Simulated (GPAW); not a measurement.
# SrNbO3 (Pm-3m) in GPAW: single point with PBEsol

Aim: the single point of SrNbO3 with PBEsol.

All numbers are computed with GPAW 26.7.0; they aren't measurements. Logs are shortened: lines on timing, memory, paths and dates and some standing lists are left out, and cuts for length are marked. The log counts tension as positive stress, the text compression.

## 1. The undisturbed crystal

The structure is cubic, space group Pm-3m (No. 221). Conventional cell: a = 4.070 Å, b = 4.070 Å, c = 4.070 Å, α = 90.00°, β = 90.00°, γ = 90.00°. Nb (site symmetry m-3m) is surrounded by 6 O at 2.03 Å. Around Sr (site symmetry m-3m) lie 12 O at 2.88 Å. O (site symmetry 4/mmm) has 2 Nb at 2.03 Å as nearest neighbours.

The cell comes from a database or a generator and needn't be the stable form of this composition.

## 2. Single point, PBEsol (atoms moved at random, drawn with an rms of 0.05 Å)

run.py reads:

```python
from ase import Atoms
from ase.dft.bandgap import bandgap
from ase.io import write
from ase.units import GPa
from ase.parallel import parprint
from gpaw import GPAW, PW, setup_paths

setup_paths.insert(0, '.')

atoms = Atoms(['Nb', 'Sr', 'O', 'O', 'O'],
              cell=[[4.0696897567, 0.0, 0.0],
                    [0.0, 4.0696897567, 0.0],
                    [0.0, 0.0, 4.0696897567]],
              scaled_positions=[[0.000852, -0.009353, 0.006492],
                                [0.500788, 0.515094, 0.495185],
                                [0.509534, -0.015036, 0.004498],
                                [-0.005743, -0.002165, 0.503319],
                                [-0.01634, 0.500679, -0.011323]],
              pbc=True)

calc = GPAW(mode=PW(800),
            xc='PBEsol',
            kpts={'size': (7, 7, 7), 'gamma': True},
            occupations={'name': 'fermi-dirac', 'width': 0.05},
            nbands=37,
            convergence={'density': 1e-05, 'energy': 1e-05},
            maxiter=150,
            txt='gpaw.txt')
atoms.calc = calc
energy = atoms.get_potential_energy()
forces = atoms.get_forces()
stress = atoms.get_stress()
calc.write('gs.gpw')
write('result.traj', atoms)
parprint(f'Energy: {energy:.6f} eV')
parprint('Forces (eV/A):')
parprint(forces.round(4))
parprint('Stress (GPa):', (stress / GPa).round(3))
parprint('Fermi level:', round(calc.get_fermi_level(), 4), 'eV')
parprint(f'Gap: {bandgap(calc)[0]:.4f} eV, direct: {bandgap(calc, direct=True)[0]:.4f} eV')
```

Potentials or basis: PAW data sets generated in the run's folder for this functional, pw.

Run with:

```bash
> gpaw-setup -f PBEsol Nb O Sr
> OMP_NUM_THREADS=1 mpirun -n 4 gpaw python run.py
```

gpaw.txt:

```text
__  _  _
 | _ |_)|_||  |
 |__||  | ||/\| - 26.7.0

Input parameters:
  mode=PW(ecut=800.0),
  convergence={'density': 1e-05, 'energy': 1e-05},
  kpts=MonkhorstPack(size=(7, 7, 7), gamma=True),
  maxiter=150,
  nbands=37,
  occupations=Occupations(name='fermi-dirac', width=0.05),
  xc=XC(name='PBEsol')

Diagonalizing LCAO Hamiltonian
Converting LCAO to pw mode
   .---------.
  /|        O|
 * |         O
 | |   Sr    |
 | |         |
 | Nb---O----.
 |/         /
 *---------*

Atoms  # Å, Bohr magnetons
|   | symbol |         x |         y |         z |    initial magnetic moments |
|---|--------|-----------|-----------|-----------|-----------------------------|
| 0 |     Nb |  0.003467 | -0.038064 |  0.026420 | ( 0.0000,  0.0000,  0.0000) |
| 1 |     Sr |  2.038052 |  2.096273 |  2.015249 | ( 0.0000,  0.0000,  0.0000) |
| 2 |      O |  2.073645 | -0.061192 |  0.018305 | ( 0.0000,  0.0000,  0.0000) |
| 3 |      O | -0.023372 | -0.008811 |  2.048352 | ( 0.0000,  0.0000,  0.0000) |
| 4 |      O | -0.066499 |  2.037608 | -0.046081 | ( 0.0000,  0.0000,  0.0000) |

Unit cell  # Å
| periodic |        x |        y |        z |  lengths |    angles |
|----------|----------|----------|----------|----------|-----------|
|      yes | 4.069690 | 0.000000 | 0.000000 | 4.069690 | 90.000000 |
|      yes | 0.000000 | 4.069690 | 0.000000 | 4.069690 | 90.000000 |
|      yes | 0.000000 | 0.000000 | 4.069690 | 4.069690 | 90.000000 |

Number of symmetries: 1
Symmetry operations  # r_c * U_cc + t_c -> r_c
|   | kind |            matrix            |
|---|------|------------------------------|
| 0 |  E   |  1, 0, 0,  0, 1, 0,  0, 0, 1 |

BZ-sampling:
  Number of BZ points: 343
  Number of IBZ points: 172

  Monkhorst-Pack size: [7, 7, 7]
  Monkhorst-Pack shift: [0, 0, 0]

K-points  # in reciprocal-cell coordinates
|     |                                coordinates |     weight |
|-----|--------------------------------------------|------------|
|   0 | (  0.00000000,   0.00000000,   0.00000000) | 0.00291545 |
|   1 | (  0.00000000,   0.00000000,   0.14285714) | 0.00583090 |
|   2 | (  0.00000000,   0.00000000,   0.28571429) | 0.00583090 |
|   3 | (  0.00000000,   0.00000000,   0.42857143) | 0.00583090 |
|   4 | (  0.00000000,   0.14285714,  -0.42857143) | 0.00583090 |
|   5 | (  0.00000000,   0.14285714,  -0.28571429) | 0.00583090 |
|   6 | (  0.00000000,   0.14285714,  -0.14285714) | 0.00583090 |
|   7 | (  0.00000000,   0.14285714,   0.00000000) | 0.00583090 |
|   8 | (  0.00000000,   0.14285714,   0.14285714) | 0.00583090 |
|   9 | (  0.00000000,   0.14285714,   0.28571429) | 0.00583090 |
| ... |                                            |            |
| 171 | (  0.42857143,   0.42857143,   0.42857143) | 0.00583090 |

Plane wave coefficients: 3485
Cutoff: 800.0 eV

Spin-components: 1 (collinear spins)
Bands:           37
Projectors:      26
Spin-degeneracy: 2
Datatype:        complex128

Parallelization:
  kpt:    4
  domain: 1
  band:   1

Density:
  Valence electrons: 41.0
  Components: 1
  Grid points: [27 27 27]
  Charge: 0.0  # |e|

Potential:
  Grid points: [27 27 27]

species:
  Nb:
    name:    Niobium
    Z:       41.0
    valence: 13
    core:    28
    charge:  0.0  # [|e|]
    compensation charges:
      type: gauss
      rc: 0.40  # [Å]
      lmax: 2
    cutoffs:
      filter: 2.35  # [Å]
      core: 1.51  # [Å]
    projectors
    | kind |    occ | energy [eV] | rcut [Å] |
    |------|--------|-------------|----------|
    |   4s |  2.000 |     -58.318 |    1.323 |
    |   5s |  1.000 |      -4.011 |    1.323 |
    |   4p |  6.000 |     -34.497 |    1.323 |
    |   5p |  0.000 |      -1.086 |    1.323 |
    |   4d |  4.000 |      -3.056 |    1.244 |
    |    d |        |      24.155 |    1.244 |

    Using partial waves for Nb as LCAO basis

  Sr:
    name:    Strontium
    Z:       38.0
    valence: 10
    core:    28
    charge:  0.0  # [|e|]
    compensation charges:
      type: gauss
      rc: 0.40  # [Å]
      lmax: 2
    cutoffs:
      filter: 2.39  # [Å]
      core: 1.85  # [Å]
    projectors
    | kind |    occ | energy [eV] | rcut [Å] |
    |------|--------|-------------|----------|
    |   4s |  2.000 |     -40.857 |    1.291 |
    |   5s |  2.000 |      -3.535 |    1.291 |
    |   4p |  6.000 |     -22.811 |    1.291 |
    |    p |        |       4.401 |    1.291 |
    |    d |        |       0.000 |    1.254 |

    Using partial waves for Sr as LCAO basis

  O:
    name:    Oxygen
    Z:       8.0
    valence: 6
    core:    2
    charge:  0.0  # [|e|]
    compensation charges:
      type: gauss
      rc: 0.21  # [Å]
      lmax: 2
    cutoffs:
      filter: 1.17  # [Å]
      core: 0.83  # [Å]
    projectors
    | kind |    occ | energy [eV] | rcut [Å] |
    |------|--------|-------------|----------|
    |   2s |  2.000 |     -23.808 |    0.688 |
    |   2p |  4.000 |      -8.972 |    0.598 |
    |    s |        |       3.404 |    0.688 |
    |    p |        |      18.239 |    0.598 |
    |    d |        |       0.000 |    0.619 |

    Using partial waves for O as LCAO basis

Reference energy: -196395.098453  # eV

eigensolver:
  PPCG
  Converge bands: occupied
  niter=2

density mixing:
  MSR1-Mixer
  Pratt-step length: 0.05
  Maximum mixing coefficient: 0.75
  Old densities: 10
  SVD Regularization: 0.005
  Good broyden scale: 1.0
  Trust region scale: 1.0
  Backstep threshold: 4.0
  History deletion threshold: 6.0
  Fourier metric: weight=20.0, sigma=0.015

occupation numbers:
  Fermi-Dirac:
    width: 0.0500  # eV

poisson solver:
  ecut: 6400.0  # eV

xc functional:
  name: PBEsol with 2 nearest neighbor stencil

convergence criteria:
- Maximum integral of absolute [dens]ity change: 1e-05 electrons / valence electron
- Maximum [total energy] change in last 3 cyles: 1e-05 eV / valence electron
- Maximum integral of absolute [eigenst]ate change: 4e-08 eV^2 / valence electron
maximum number of iterations: 150

SCF iterations
|iter     | |      energy | eigst |  dens |
|---------|-|-------------|-------|-------|
|iter:   1| |  -49.499052 | +0.38 |       |
|iter:   2| |  -47.948075 | -1.29 | -0.87 |
|iter:   3| |  -43.921431 | -0.78 | -0.94 |
|iter:   4| |  -43.870981 | -2.76 | -1.53 |
|iter:   5| |  -43.865350 | -3.26 | -1.74 |
|iter:   6| |  -43.866055 | -4.50 | -2.42 |
|iter:   7| |  -43.866126 | -5.20 | -3.03 |
|iter:   8| |  -43.866086c| -5.71 | -3.35 |
|iter:   9| |  -43.866089c| -7.19 | -3.76 |
|iter:  10| |  -43.866090c| -8.09c| -4.35 |
|iter:  11| |  -43.866090c| -8.43c| -5.19c|

Converged in 11 steps
Energy contributions relative to reference atoms: (reference = -196395.098453)

Energy contributions:
  Kinetic:          23.842445
  Coulomb:         -32.066638
  Zero:              0.066940
  External:          0.000000
  Xc:              -35.704224
  Entropy:          -0.009227
  Spinorbit:         0.000000
  ----------------------------
  Free energy:     -43.870703
  Extrapolated:    -43.866090

dipole moment: (5.825640, 35.612404, -15.199392)  # |e|*Ang

Fermi level: 9.356
Eigenvalues  # (at kpt = [0.000, 0.000, 0.000])
| band index |      eig [eV] | occ [0-2] |
|------------|---------------|-----------|
|          0 |       -47.189 |     2.000 |
|        ... |               |           |
|         15 |         4.847 |     2.000 |
|         16 |         4.865 |     2.000 |
|         17 |         5.443 |     2.000 |
|         18 |         5.485 |     2.000 |
|         19 |         5.504 |     2.000 |
|         20 |         8.275 |     2.000 |
[... 8 lines left out ...]
|         29 |        14.387 |     0.000 |
|         30 |        14.412 |     0.000 |
|        ... |               |           |
|         36 |        25.365 |     0.000 |

No gap
No difference between direct/indirect transitions

Forces  # eV/Ang
|        x |        y |        z |
|----------|----------|----------|
| -0.08165 |  0.59410 | -0.53627 |  # Nb   0
|  0.08896 | -0.12380 |  0.12047 |  # Sr   1
| -0.83096 |  0.17223 |  0.08152 |  # O    2
|  0.30291 | -0.09991 | -0.07304 |  # O    3
|  0.52077 | -0.54234 |  0.40699 |  # O    4

Stress tensor  # eV/Ang^3
|        x |        y |        z |
|----------|----------|----------|
| 0.044813 | 0.000494 | 0.000113 |
| 0.000494 | 0.043822 | 0.000427 |
| 0.000113 | 0.000427 | 0.045844 |

# Writing to gs.gpw (mode='')
```

stdout:

```text
Energy: -43.866090 eV
Forces (eV/A):
[[-0.0816  0.5941 -0.5363]
 [ 0.089  -0.1238  0.1205]
 [-0.831   0.1722  0.0815]
 [ 0.3029 -0.0999 -0.073 ]
 [ 0.5208 -0.5423  0.407 ]]
Stress (GPa): [7.18  7.021 7.345 0.068 0.018 0.079]
Fermi level: 9.356 eV
Gap: 0.0000 eV, direct: 0.0000 eV
```

Run time: 2.2 min. Hardware: 4 MPI ranks of Arm Neoverse V1, shared host; peak memory 0.32 GiB.

What came out:

* Free energy: -43.8707 eV
* Pressure: -7.2 GPa
* Largest force: 0.855 eV/Å
* Band gap on the k mesh: none (metal or under the smearing width)

Forces in eV/Å, atoms in the order of the input:
```
Nb  -0.082  0.594 -0.536
Sr   0.089 -0.124  0.120
O   -0.831  0.172  0.082
O    0.303 -0.100 -0.073
O    0.521 -0.542  0.407
```

Levels at points of the mesh, in eV from the Fermi level:
```
           k point  band 17  band 18  band 19  band 20  band 21  band 22  band 23  band 24
(0.00, 0.00, 0.00)    -4.49    -3.91    -3.87    -3.85    -1.08    -1.06    -0.97     1.59
```

Caveat: an odd number of electrons without spin polarisation forces a metal; a magnetic or distorted state may lie lower.
